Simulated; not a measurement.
The system is TiSi.

```
Ti Si
1.0
     3.79895    0.00000    0.00000
     0.00000    1.80670    2.13948
     0.00000   -1.80670    2.13948
Ti Si
1 1
Direct
  0.00000 0.04484 0.04484
  0.50000 0.55666 0.55666
```

The cell comes from a database or a generator and needn't be the stable form of this composition.

```yaml
Program: an electronic-structure code
Task: relaxation of cell and atoms
Functional: HSE03
Potentials_or_basis: built-in PAW
Cutoff: "420 eV (not typed: the program's choice for these potentials)"
k_mesh: 4 × 5 × 5
Occupations: fermi-dirac, width 0.05 eV
Spin: no spin polarisation
```

At the start: volume 14.68 Å³/atom.

Q: Where does the relaxation end?

A: It ends after 6 steps and the volume is 14.63 Å³/atom (-0.4 %); space group Cmmm (No. 65, to 0.05 Å).

The path:
| step | energy change (eV) | largest force (eV/Å) | volume (Å³) |
| --- | --- | --- | --- |
| 1 | 0.0000 | 0.0232 | 29.37 |
| 2 | -0.0265 | 0.0565 | 29.21 |
| 3 | -0.0292 | 0.0287 | 29.26 |
| 4 | -0.0295 | 0.0011 | 29.26 |
| 5 | -0.0295 | 0.0003 | 29.25 |
| 6 | -0.0295 | 0.0003 | 29.25 |

Final structure:
```xyz
2
Lattice="3.7013 0.0000 0.0000 0.0000 1.7927 2.2045 0.0000 -1.7927 2.2045" Properties=species:S:1:pos:R:3 pbc="T T T"
Ti    0.0000    0.0000    0.2236
Si    1.8507    0.0000    2.4283
```

Caveat: the k mesh is coarse (spacing up to 0.46 Å⁻¹), so the values aren't converged, least of all with exact exchange; the plane-wave basis is chosen anew once the cell has moved, so the energies of steps on either side of that aren't comparable; the PAW data sets come from PBE, with cores solved anew for the run's functional, which leaves a small shift of forces and pressure.

The HSE03 cell relaxation behind this (2 atoms in its input) took 37 s of wall time on one NVIDIA H100 GPU, with 2 threads of AMD EPYC 7R13 (Zen 3). The host was shared, and the program was a development build.
